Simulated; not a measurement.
**SnAs: relaxing cell and atoms and elastic constants**

The task, for SnAs: 2 runs in a chain (relaxing cell and atoms and elastic constants).

The COD entry's cell or inner coordinates are ideal or old and differ from later refinements, so a difference from it is no clean test against experiment.

Method: DFT PBEsol, scalar-relativistic, plane waves, PAW.

**Measured values to compare with.**

“SnAs: a 4K weak type-II superconductor with non-trivial band topology”, 2021, arxiv:2109.10527 reports, for a powder of SnAs: lattice constant a 5.721 ± 0.001 Å.

How close the calculation comes is told below.

## Step 1: Starting point

The structure is cubic, space group Fm-3m (No. 225). The conventional cell has a = 5.681 Å, b = 5.681 Å, c = 5.681 Å, α = 90.00°, β = 90.00°, γ = 90.00°. Around Sn (site symmetry m-3m) lie 6 As at 2.84 Å. As (site symmetry m-3m) has 6 Sn at 2.84 Å as nearest neighbours.

Coordinates:

```cif
data_structure
_symmetry_space_group_name_H-M 'Fm-3m'
_symmetry_Int_Tables_number 225
_cell_length_a 5.6810
_cell_length_b 5.6810
_cell_length_c 5.6810
_cell_angle_alpha 90.000
_cell_angle_beta 90.000
_cell_angle_gamma 90.000
_cell_volume 183.35
loop_
_atom_site_label
_atom_site_type_symbol
_atom_site_symmetry_multiplicity
_atom_site_Wyckoff_symbol
_atom_site_fract_x
_atom_site_fract_y
_atom_site_fract_z
_atom_site_occupancy
Sn1 Sn 4 a 0.00000 0.00000 0.00000 1
As1 As 4 b 0.50000 0.00000 0.00000 1
```

The structure rests on an entry of the Crystallography Open Database; cell or positions may have been set otherwise for this series.

## Step 2: Relaxing cell and atoms: SnAs, no spin

input.yaml reads:

```yaml
crystal:
  lattice:
    - [0.0, 2.8405, 2.8405]
    - [2.8405, 0.0, 2.8405]
    - [2.8405, 2.8405, 0.0]
  atoms:
    - { symbol: Sn, position: [0.0, 0.0, 0.0] }
    - { symbol: As, position: [0.5, 0.5, 0.5] }
scf:
  occupations: { method: gaussian, width: 0.1 }
output:
  forces: true
  stress: true
  eigenvalues: true
  write_density: true
  write_potential: true
  elf: true
  volumetric_format: npy
kpoints:
  mp_grid: { grid: [28, 28, 28] }
hamiltonian:
  xc: pbesol
relax:
  f_tol: 0.003
  max_steps: 60
  cell: { stress_tol: 0.02 }
```

On the command line:

```
> dft run input.yaml --threads 8 --pin off --max-ram 24576MiB --backend cpu --events-out ev --progress --plain --runs-dir out
```

Output:

```text
Warning: RAYON_NUM_THREADS=8 ignored (pool sized by the plan → 8); use --threads N
Engine: dft, aarch64-unknown-linux-gnu
Pseudopotentials: kind: paw
Pseudopotential: Sn, paw, valence charge 14, recommended cutoff 420 eV (normal), Sn.paw
Pseudopotential: As, paw, valence charge 15, recommended cutoff 420 eV (normal), As.paw
Functional definition: PBEsol
  exchange = pbesol_x
  correlation = pbesol_c
Crystal: 2 atoms, lattice volume = 45.837 Å³
Basis set: ecut = 420 eV, 893 PW (Γ), exchange–correlation on 54×54×54 points (8 copies of the dense FFT grid, shifted against one another)
Bands: 19, of which v1, the nominal top of the filled ones, is band 15 counted from 1 (14 counted from 0)
Symmetry: 48 space group operations
Space group: Fm-3m (ITA 225), of the structure as read, at distance tolerance 3.6e-5 Å
k-points: 624 of 21952
Non-local potential: Sn, projectors of the file, l = 0: 2, l = 1: 2, l = 2: 2, l = 3: 2
Non-local potential: As, projectors of the file, l = 0: 2, l = 1: 2, l = 2: 3, l = 3: 1
PAW form: soft (Blöchl's): semilocal exchange-correlation on the pseudo side does not see the compensation charge
PAW frozen core: Sn, regenerated for the run's functional, and the local potential with it (the file was generated under x = pbe(κ = 0.804, μ = 0.2195149727645171), c = pbe(β = 0.06672455060314922))
PAW frozen core: As, regenerated for the run's functional, and the local potential with it (the file was generated under x = pbe(κ = 0.804, μ = 0.2195149727645171), c = pbe(β = 0.06672455060314922))
PAW one-centre angular grid: Sn, 590 points (default); XC on 64 Gauss nodes
PAW one-centre angular grid: As, 590 points (default); XC on 64 Gauss nodes
Initial density: superposition of atomic densities (neutral atoms: chi_scale 0, normalization atom), corrected by the library's trained network
Initial wavefunctions: pseudopotential atomic-orbital guess
Functional: x = pbesol(κ = 0.804, μ = 0.12345679012345678), c = pbesol(β = 0.046)
SCF iter   1: F=—  HF=-10762.981129 eV  |F-HF|=—  |Δ(HF+E_count)|=         —  Δρ=2.99e-3  dr2=5.73e-3  ethr=1.77e-3  ⟨swp⟩=5.5  Hψ=56858  notcnv=0
preconditioner: auto → Kerker (q_TF=auto, 2.528 Å⁻¹)  [metal: Δε(μ)=0.013 eV  Ē_g=18.410 eV  σ=0.100 eV  W_gap=0.07  n_scr=14 (ndim 8)  ℏωp=23.9 eV  f_vac=0.000  D(μ)=0.73/eV (n_scr^D=0)]
SCF iter   2: F=—  HF=-10762.978380 eV  |F-HF|=—  |Δ(HF+E_count)|=   2.75e-3  Δρ=1.84e-3  dr2=2.06e-3  ethr=1.98e-5  ⟨swp⟩=2.4  Hψ=26142  notcnv=0
SCF iter   3: F=—  HF=-10762.977861 eV  |F-HF|=—  |Δ(HF+E_count)|=   5.20e-4  Δρ=5.99e-4  dr2=2.52e-4  ethr=7.10e-6  ⟨swp⟩=2.8  Hψ=22326  notcnv=0
SCF iter   4: F=—  HF=-10762.977798 eV  |F-HF|=—  |Δ(HF+E_count)|=   6.29e-5  Δρ=2.82e-4  dr2=3.45e-5  ethr=8.68e-7  ⟨swp⟩=2.0  Hψ=20638  notcnv=0
SCF iter   5: F=—  HF=-10762.977801 eV  |F-HF|=—  |Δ(HF+E_count)|=   3.45e-6  Δρ=8.18e-5  dr2=4.16e-6  ethr=1.19e-7  ⟨swp⟩=2.0  Hψ=17549  notcnv=0
SCF iter   6: F=—  HF=-10762.977802 eV  |F-HF|=—  |Δ(HF+E_count)|=   5.23e-7  Δρ=5.43e-5  dr2=8.29e-7  ethr=1.43e-8  ⟨swp⟩=2.0  Hψ=20515  notcnv=0  defer=1
SCF iter   7: F=-10762.977801 eV  HF=-10762.977801 eV  |F-HF|=2.16e-8  |Δ(HF+E_count)|=   6.12e-7  Δρ=8.08e-6  dr2=4.16e-8  ethr=3.45e-10  ⟨swp⟩=7.3  Hψ=77557  notcnv=0
SCF 1 converged in 7 iterations: F = -10762.977801 eV  dr2 = 4.16e-8
relax step   1: F+E_penalty+E_count = -10762.97780113 eV  Δ(F+E_penalty+E_count) = +0.000e0 eV  max|allowed force component| = 6.903e-31 eV/Å  Δτ_max = 0.0000 Å  P = +1.285 GPa  Ω = 45.837 Å³  (7 SCF iters, dr2 threshold 1.00e-7 eV, accepted)
Crystal: 2 atoms, lattice volume = 47.403 Å³
Basis set: ecut = 420 eV, 941 PW (Γ), exchange–correlation on 54×54×54 points (8 copies of the dense FFT grid, shifted against one another)
Initial density: handed on by an earlier stage of this run
Initial wavefunctions: those handed on with the density
iter 1 solved again at ethr=1.54e-6 eV; its pass at ethr=3.10e-3 eV (dr2=4.46e-4 eV) is discarded
SCF iter   1: F=—  HF=-10762.977582 eV  |F-HF|=—  |Δ(HF+E_count)|=         —  Δρ=9.14e-4  dr2=4.43e-4  ethr=1.54e-6  ⟨swp⟩=2.1  Hψ=70927  notcnv=0
preconditioner: auto → Kerker (q_TF=auto, 2.514 Å⁻¹)  [metal: Δε(μ)=0.015 eV  Ē_g=18.269 eV  σ=0.100 eV  W_gap=0.09  n_scr=14 (ndim 8)  ℏωp=23.5 eV  f_vac=0.000  D(μ)=0.76/eV (n_scr^D=0)]
SCF iter   2: F=—  HF=-10762.977575 eV  |F-HF|=—  |Δ(HF+E_count)|=   7.29e-6  Δρ=6.11e-4  dr2=2.00e-4  ethr=1.53e-6  ⟨swp⟩=1.0  Hψ=11856  notcnv=0
SCF iter   3: F=—  HF=-10762.977584 eV  |F-HF|=—  |Δ(HF+E_count)|=   9.55e-6  Δρ=1.45e-4  dr2=1.43e-5  ethr=6.90e-7  ⟨swp⟩=2.0  Hψ=20842  notcnv=0
SCF iter   4: F=—  HF=-10762.977582 eV  |F-HF|=—  |Δ(HF+E_count)|=   2.50e-6  Δρ=7.95e-5  dr2=3.82e-6  ethr=4.92e-8  ⟨swp⟩=2.0  Hψ=20889  notcnv=0
SCF iter   5: F=-10762.977583 eV  HF=-10762.977583 eV  |F-HF|=6.89e-9  |Δ(HF+E_count)|=   1.13e-6  Δρ=1.57e-5  dr2=1.39e-7  ethr=6.90e-10  ⟨swp⟩=6.9  Hψ=73157  notcnv=0
SCF 2 converged in 5 iterations: F = -10762.977583 eV  dr2 = 1.39e-7
relax step   2: F+E_penalty+E_count = -10762.97758292 eV  Δ(F+E_penalty+E_count) = +2.182e-4 eV  max|allowed force component| = 9.203e-31 eV/Å  Δτ_max = 0.0000 Å  P = -1.171 GPa  Ω = 47.403 Å³  energy of the carried Pulay correction = -3.932e-4 eV  (5 SCF iters, dr2 threshold 2.00e-7 eV, accepted)
Crystal: 2 atoms, lattice volume = 46.643 Å³
iter 1 solved again at ethr=3.28e-7 eV; its pass at ethr=3.10e-3 eV (dr2=9.50e-5 eV) is discarded
SCF iter   1: F=—  HF=-10762.980682 eV  |F-HF|=—  |Δ(HF+E_count)|=         —  Δρ=4.33e-4  dr2=9.45e-5  ethr=3.28e-7  ⟨swp⟩=2.7  Hψ=72318  notcnv=0
preconditioner: auto → Kerker (q_TF=auto, 2.521 Å⁻¹)  [metal: Δε(μ)=0.012 eV  Ē_g=18.344 eV  σ=0.100 eV  W_gap=0.07  n_scr=14 (ndim 8)  ℏωp=23.7 eV  f_vac=0.000  D(μ)=0.74/eV (n_scr^D=0)]
SCF iter   2: F=—  HF=-10762.980679 eV  |F-HF|=—  |Δ(HF+E_count)|=   2.13e-6  Δρ=2.88e-4  dr2=4.20e-5  ethr=3.26e-7  ⟨swp⟩=1.0  Hψ=11856  notcnv=0
SCF iter   3: F=—  HF=-10762.980681 eV  |F-HF|=—  |Δ(HF+E_count)|=   1.14e-6  Δρ=6.80e-5  dr2=3.08e-6  ethr=1.45e-7  ⟨swp⟩=2.0  Hψ=20802  notcnv=0
SCF iter   4: F=—  HF=-10762.980680 eV  |F-HF|=—  |Δ(HF+E_count)|=   8.34e-7  Δρ=3.63e-5  dr2=7.76e-7  ethr=1.06e-8  ⟨swp⟩=2.0  Hψ=20893  notcnv=0
SCF iter   5: F=-10762.980680 eV  HF=-10762.980680 eV  |F-HF|=1.16e-9  |Δ(HF+E_count)|=   2.24e-7  Δρ=7.36e-6  dr2=2.89e-8  ethr=6.90e-10  ⟨swp⟩=9.7  Hψ=79107  notcnv=0
SCF 3 converged in 5 iterations: F = -10762.980680 eV  dr2 = 2.89e-8
relax step   3: F+E_penalty+E_count = -10762.98068003 eV  Δ(F+E_penalty+E_count) = -3.097e-3 eV  max|allowed force component| = 1.512e-30 eV/Å  Δτ_max = 0.0000 Å  P = -0.038 GPa  Ω = 46.643 Å³  energy of the carried Pulay correction = -2.041e-4 eV  (5 SCF iters, dr2 threshold 2.00e-7 eV, accepted)
Crystal: 2 atoms, lattice volume = 46.618 Å³
iter 1 solved again at ethr=6.53e-10 eV; its pass at ethr=3.10e-3 eV (dr2=1.89e-7 eV) is discarded
SCF iter   1: F=—  HF=-10762.980689 eV  |F-HF|=—  |Δ(HF+E_count)|=         —  Δρ=1.63e-5  dr2=1.65e-7  ethr=6.53e-10  ⟨swp⟩=3.0  Hψ=66822  notcnv=0
preconditioner: auto → Kerker (q_TF=auto, 2.521 Å⁻¹)  [metal: Δε(μ)=0.011 eV  Ē_g=18.348 eV  σ=0.100 eV  W_gap=0.06  n_scr=14 (ndim 8)  ℏωp=23.7 eV  f_vac=0.000  D(μ)=0.74/eV (n_scr^D=0)]
SCF iter   2: F=—  HF=-10762.980689 eV  |F-HF|=—  |Δ(HF+E_count)|=   3.64e-7  Δρ=1.11e-5  dr2=8.25e-8  ethr=5.69e-10  ⟨swp⟩=1.0  Hψ=11856  notcnv=0
SCF iter   3: F=—  HF=-10762.980689 eV  |F-HF|=—  |Δ(HF+E_count)|=   9.44e-9  Δρ=2.95e-6  dr2=5.73e-9  ethr=2.85e-10  ⟨swp⟩=2.0  Hψ=20920  notcnv=0
SCF iter   4: F=-10762.980689 eV  HF=-10762.980689 eV  |F-HF|=8.00e-11  |Δ(HF+E_count)|=  7.09e-10  Δρ=1.49e-6  dr2=1.24e-9  ethr=1.24e-11  ⟨swp⟩=6.9  Hψ=58542  notcnv=0
SCF 4 converged in 4 iterations: F = -10762.980689 eV  dr2 = 1.24e-9
relax step   4: F+E_penalty+E_count = -10762.98068920 eV  Δ(F+E_penalty+E_count) = -9.169e-6 eV  max|allowed force component| = 4.142e-30 eV/Å  Δτ_max = 0.0000 Å  P = +0.001 GPa  Ω = 46.618 Å³  energy of the carried Pulay correction = -1.978e-4 eV  (4 SCF iters, dr2 threshold 3.61e-9 eV, accepted)
Basis set: ecut = 420 eV, 941 PW (Γ), exchange–correlation on 60×60×60 points (8 copies of the dense FFT grid, shifted against one another)
Initial wavefunctions: pseudopotential atomic-orbital guess (no wavefunctions were taken with the density)
iter 1 solved again at ethr=1.85e-7 eV; its pass at ethr=3.10e-3 eV (dr2=5.37e-5 eV) is discarded
SCF iter   1: F=—  HF=-10762.980886 eV  |F-HF|=—  |Δ(HF+E_count)|=         —  Δρ=2.04e-5  dr2=2.63e-8  ethr=1.85e-7  ⟨swp⟩=2.6  Hψ=84028  notcnv=0
eigensolver tolerance schedule: the retry pair's looser diagonalisation over-reported the residual by 2037.22 of it (diagonalisation noise at 0.14 of the residual, at the tolerance the schedule requests for it); recorded, not acted on — ethr = c·dr2/N_el stays at c = 1.0e-1
SCF iter   2: F=—  HF=-10762.980885 eV  |F-HF|=—  |Δ(HF+E_count)|=   2.05e-7  Δρ=1.08e-5  dr2=1.12e-8  ethr=9.09e-11  ⟨swp⟩=2.4  Hψ=21207  notcnv=0
SCF iter   3: F=—  HF=-10762.980885 eV  |F-HF|=—  |Δ(HF+E_count)|=   3.52e-8  Δρ=4.07e-6  dr2=2.58e-9  ethr=3.86e-11  ⟨swp⟩=2.0  Hψ=17804  notcnv=0
SCF iter   4: F=—  HF=-10762.980885 eV  |F-HF|=—  |Δ(HF+E_count)|=   3.52e-9  Δρ=5.68e-7  dr2=1.86e-10  ethr=8.89e-12  ⟨swp⟩=3.0  Hψ=20938  notcnv=0
SCF iter   5: F=—  HF=-10762.980885 eV  |F-HF|=—  |Δ(HF+E_count)|=  7.64e-11  Δρ=2.70e-7  dr2=3.11e-11  ethr=1.00e-12  ⟨swp⟩=2.0  Hψ=20918  notcnv=0
SCF iter   6: F=-10762.980885 eV  HF=-10762.980885 eV  |F-HF|=1.82e-12  |Δ(HF+E_count)|=  2.00e-11  Δρ=6.42e-8  dr2=1.95e-12  ethr=1.00e-12  ⟨swp⟩=4.6  Hψ=47914  notcnv=0
SCF 5 converged in 6 iterations: F = -10762.980885 eV  dr2 = 1.95e-12
relax step   5: F+E_penalty+E_count = -10762.98088549 eV  Δ(F+E_penalty+E_count) = -1.963e-4 eV  max|allowed force component| = 3.353e-30 eV/Å  Δτ_max = 0.0000 Å  P = +0.000 GPa  Ω = 46.618 Å³  stress off target by 3.47e-4 GPa  SCF on the basis re-selected at this cell (its energy is not comparable with the rows above)  (6 SCF iters)
basis re-selected at this cell: Δ(F+E_penalty+E_count) = -1.963e-4 eV, ΔP = -0.001 GPa vs the last step (what re-selecting the basis moved, of the pressure what is left beyond the Pulay correction that the steps carried, after the strain that the cell walked since its last selection, with what the two solves' SCF thresholds leave and, on support functions, any second-order correction that the steps lacked; it is no measure of the basis error at this ecutwfc). The dense FFT grid was sized anew with the basis: this SCF ran on 30×30×30 points, the steps before it on 27×27×27, so part of this shift can come from that change (see relax.cell in the input reference). This SCF's stress stands 3.47e-4 GPa from its target on what of the cell is left free (relax.cell.stress_tol is 2.00e-2 GPa) and its largest allowed force component is 3.35e-30 eV/Å (relax.f_tol is 3.00e-3 eV/Å): within both
SCF converged after 6 iterations
Free energy (F): -10762.980885 eV
Harris-Foulkes:  -10762.980885 eV  (|F-HF|=1.82e-12)
Internal energy: -10762.977166 eV  (E = F + TS)
E sigma→0 (E₀):  -10762.979026 eV
Entropy (-TS):   -0.003719 eV (-1.860 meV/atom)
Fermi energy:    11.027538 eV
--- Per-component energies (eV) ---
  E_band       = -299.002742
  E_kinetic    = 290.538297
  E_local      = -2469.878034  (includes V_loc(G=0)·N_el)
  E_nonlocal   = -698.791651
  E_hartree    = 1439.669822
  E_xc         = -458.414146
  E_vxc        = -176.788217  (∫ρ·V_xc dr)
  E_paw        = -5858.022856  (= ΣΔE_a)
  E_vpaw       = -123.422784  (= ΣTr[D̂ρ^β])
  E_aug_tail   = 0.000009  (compensation charges beyond the density's cutoff)
  E_ewald      = -3009.329875
  E_core_change = 1.251268  (= ΣΔE_core)
  E_smearing   = -0.003719  (= −TS)
  E_closure    = 0.000000  (closes the sum)
  Σ components = -10762.980885   (vs F -10762.980885, Δ=0.00e0)
--- Forces (eV/Å), atoms counted from 1 ---
  atom   1  Sn    -0.00000000     0.00000000     0.00000000
  atom   2  As     0.00000000    -0.00000000     0.00000000
  max |Σ_I F_I| component: 6.97e-30 eV/Å
--- Stress (GPa, compression-positive) ---
        0.000347      -0.000000      -0.000000
       -0.000000       0.000347      -0.000000
       -0.000000      -0.000000       0.000347
  P = ⅓ Tr σ = 0.0003 GPa (0.003 kbar)
--- Band table (eV; the first three rows and the last of 624) ---
  k-point 0: bands = ["-24.5027", "-24.5027", "-24.4961", "-24.4961", "-24.4961", "-10.4486", "-10.4486", "-10.4382", "-10.4382", "-10.4382", "-2.2064", "8.3758", "9.9332", "9.9332", "9.9332", "16.5216", "16.5216", "16.5216", "17.0393"]
  k-point 1: bands = ["-24.5026", "-24.5026", "-24.4961", "-24.4961", "-24.4961", "-10.4488", "-10.4488", "-10.4381", "-10.4379", "-10.4379", "-2.1909", "8.2038", "9.9348", "9.9348", "10.0757", "16.3801", "16.3982", "16.3982", "17.0592"]
  k-point 2: bands = ["-24.5026", "-24.5026", "-24.4960", "-24.4960", "-24.4960", "-10.4492", "-10.4492", "-10.4380", "-10.4373", "-10.4373", "-2.1448", "7.8039", "9.9396", "9.9396", "10.3855", "16.0744", "16.0969", "16.0969", "17.0617"]
  k-point 623: bands = ["-24.5028", "-24.5019", "-24.4955", "-24.4955", "-24.4944", "-10.4849", "-10.4488", "-10.4287", "-10.4287", "-10.4045", "0.6599", "3.9387", "6.1579", "6.1579", "11.9454", "13.2002", "16.9857", "16.9857", "19.9019"]
--- Relaxed structure (4 steps of the walk, 4 accepted, 1 SCFs on fresh bases) ---
  F+E_penalty+E_count = -10762.98088549 eV   max|allowed force component| = 3.353e-30 eV/Å   (the final SCF, on the basis selected at the relaxed cell)
  cell:  # Å, volume = 46.6179 Å³
    - [-9.967821539352e-34, 2.856543415746868, 2.856543415746868]
    - [2.856543415746868, -1.1560125299631868e-33, 2.856543415746868]
    - [2.856543415746868, 2.856543415746868, -1.1400894923603883e-33]
  atoms:
    - { symbol: Sn, position: [-6.356484150195973e-36, 9.534726225294239e-36, 8.82845020860361e-36] }
    - { symbol: As, position: [0.49999999999999994, 0.49999999999999994, 0.49999999999999994] }
```

It took 19 s on 8 threads of Arm Neoverse V2, shared host; peak memory 0.79 GiB.

Step by step:

| step | energy from step 1 (eV/cell) | largest force component (eV/Å) | pressure (GPa) | volume (Å³) |
| --- | --- | --- | --- | --- |
| 1 | 0.0000 | 0.0000 | 1.29 | 45.84 |
| 2 | 0.0002 | 0.0000 | -1.17 | 47.40 |
| 3 | -0.0029 | 0.0000 | -0.04 | 46.64 |
| 4 | -0.0029 | 0.0000 | 0.00 | 46.62 |
| 5 | -0.0031 | 0.0000 | 0.00 | 46.62 |

Step 1 is the start. Step 5 repeats the geometry before it on a plane-wave basis chosen anew for that cell, so its energy need not be comparable with the rows above.

Lengths and angles in the start's conventional setting:

|  | before | after | change |
| --- | --- | --- | --- |
| a (Å) | 5.681 | 5.713 | +0.6 % |
| b (Å) | 5.681 | 5.713 | +0.6 % |
| c (Å) | 5.681 | 5.713 | +0.6 % |
| volume (Å³/atom) | 22.92 | 23.31 | +1.7 % |
| shortest distance (Å) | 2.841 | 2.857 | +0.6 % |
| space group (0.01 Å) | Fm-3m | Fm-3m | same |

The run keeps the 48 symmetry operations of the start, so it could not have lowered the symmetry.

Axes a, b and c in the maps are those of this run's conventional cell (a, b, c = 5.713, 5.713, 5.713 Å).

Density in a lattice plane of the grid's cell (edges 5.71 and 5.71 Å, at 0.000 of the third edge), which holds Sn and As.

Ten even steps from ' ' (0.09 e/Å³) to '@' (29.62 e/Å³):
```
--::..              ..==**==..              ..::
..                      ..                      
                                                
                                                
                                                
                                                
                                                
..                      ..                      
**==..              ..::--::..              ..==
@@##::              ::==++==::              ::##
**==..              ..::--::..              ..==
..                      ..                      
                                                
                                                
                                                
                                                
                                                
..                      ..                      
--::..              ..==**==..              ..::
++==::              ::##@@##::              ::==
```
Columns run along the first of these edges and rows up along the second, over one cell in 24 and 20 even steps from the bottom left corner. Atoms in the plane (fractional): Sn at (0.00, 0.00), Sn at (0.50, 0.50), As at (0.00, 0.50), As at (0.50, 1.00).

ELF in the same plane.

Values, 12 rows by 12 columns:
```
0.07 0.21 0.31 0.46 0.64 0.57 0.37 0.57 0.64 0.46 0.31 0.21
0.32 0.31 0.30 0.25 0.49 0.64 0.67 0.64 0.49 0.25 0.29 0.31
0.52 0.46 0.25 0.12 0.25 0.46 0.52 0.46 0.25 0.12 0.25 0.46
0.67 0.64 0.49 0.25 0.30 0.31 0.32 0.31 0.29 0.25 0.49 0.64
0.37 0.57 0.64 0.46 0.31 0.21 0.07 0.21 0.31 0.46 0.64 0.57
0.33 0.37 0.67 0.52 0.32 0.07 0.00 0.07 0.32 0.52 0.67 0.37
0.37 0.57 0.64 0.46 0.31 0.21 0.07 0.21 0.31 0.46 0.64 0.57
0.67 0.64 0.49 0.25 0.29 0.31 0.32 0.31 0.30 0.25 0.49 0.64
0.52 0.46 0.25 0.12 0.25 0.46 0.52 0.46 0.25 0.12 0.25 0.46
0.32 0.31 0.29 0.25 0.49 0.64 0.67 0.64 0.49 0.25 0.30 0.31
0.07 0.21 0.31 0.46 0.64 0.57 0.37 0.57 0.64 0.46 0.31 0.21
0.00 0.07 0.32 0.52 0.67 0.37 0.33 0.37 0.67 0.52 0.32 0.07
```
Columns run along the first of these edges and rows up along the second, over one cell in 12 and 12 even steps from the bottom left corner. Atoms in the plane (fractional): Sn at (0.00, 0.00), Sn at (0.50, 0.50), As at (0.00, 0.50), As at (0.50, 1.00).

Both are smooth fields of the valence electrons: close to the nuclei they are not physical.

Outside the cores ELF peaks at 0.67 in the shell around As, 1.0 Å from As.

## Step 3: Elastic constants

It takes the final geometry of step 2.

input.yaml reads:

```yaml
crystal:
  lattice:
    - [0.0, 2.8565434157, 2.8565434157]
    - [2.8565434157, 0.0, 2.8565434157]
    - [2.8565434157, 2.8565434157, 0.0]
  atoms:
    - { symbol: Sn, position: [0.0, 0.0, 0.0] }
    - { symbol: As, position: [0.5, 0.5, 0.5] }
scf:
  occupations: { method: gaussian, width: 0.1 }
output:
  eigenvalues: true
kpoints:
  mp_grid: { grid: [28, 28, 28] }
hamiltonian:
  xc: pbesol
elastic:
  mode: relaxed_ion
  amplitude: 0.005
  stencil: two_point
```

On the command line:

```
> dft run input.yaml --threads 8 --pin off --max-ram 24576MiB --backend cpu --events-out ev --progress --plain --runs-dir out
```

Output, shortened:

```text
Warning: RAYON_NUM_THREADS=8 ignored (pool sized by the plan → 8); use --threads N
[...]
[... 4 set-up lines as earlier in the session ...]
[...]
Crystal: 2 atoms, lattice volume = 46.618 Å³
Basis set: ecut = 420 eV, 941 PW (Γ), exchange–correlation on 60×60×60 points (8 copies of the dense FFT grid, shifted against one another)
Bands: 19, of which v1, the nominal top of the filled ones, is band 15 counted from 1 (14 counted from 0)
[... 2 set-up lines as earlier in the session ...]
k-points: 624 of 21952
[...]
SCF iter   1: F=—  HF=-10762.984349 eV  |F-HF|=—  |Δ(HF+E_count)|=         —  Δρ=3.00e-3  dr2=6.10e-3  ethr=1.77e-3  ⟨swp⟩=5.6  Hψ=57080  notcnv=0
[...]
  moduli (Voigt/Reuss/Hill, GPa): K = 73.11/73.11/73.11   G = 41.37/33.79/37.58   E = 96.24   ν = 0.281
  mechanically stable: yes (min eigenvalue of sym C = 25.59 GPa)
  strain η (Voigt 11):  stress-route row diagonal C_11 = 159.82 GPa, energy-path curvature d²(F+E_count+ΔE)/dδ²/Ω₀ = 159.69 GPa
         δ    σ_11 (GPa)             F (eV)   n_scf  n_hpsi   n_pw
    -5.000e-3      -0.8241      -10762.9802930       9  639332    934   relax 0 steps, max|allowed force component| 5.92e-31 eV/Å
     5.000e-3       0.7741      -10762.9803184       7  525810    941   relax 0 steps, max|allowed force component| 2.43e-29 eV/Å
  strain η (Voigt 23):  stress-route row diagonal C_44 = 25.59 GPa, energy-path curvature d²(F+E_count+ΔE)/dδ²/Ω₀ = 25.58 GPa
         δ    σ_23 (GPa)             F (eV)   n_scf  n_hpsi   n_pw
    -5.000e-3      -0.1279      -10762.9807928       9  1162991    934   relax 0 steps, max|allowed force component| 1.28e-30 eV/Å
     5.000e-3       0.1279      -10762.9807928       6  923342    934   relax 0 steps, max|allowed force component| 1.97e-30 eV/Å
```

Run time: 63 s. Hardware: 8 threads of Arm Neoverse V2, shared host; peak memory 2.3 GiB.

What follows for a polycrystal (Hill averages; density 6.897 g/cm³):

| quantity | value |
| --- | --- |
| bulk modulus B | 73.1 GPa |
| shear modulus G | 37.6 GPa |
| B/G | 1.95 |
| universal anisotropy index | 1.12 |
| sound speeds v_l, v_t | 4227, 2334 m/s |
| Debye temperature Θ | 271 K |

Young's modulus by Cartesian direction:

```
direction  E (GPa)
(1, 0, 0)      150
(0, 1, 0)      150
(0, 0, 1)      150
(1, 1, 0)       80
(1, 0, 1)       80
(0, 1, 1)       80
(1, 1, 1)       69
```

(Continued in part 2 of 2.)
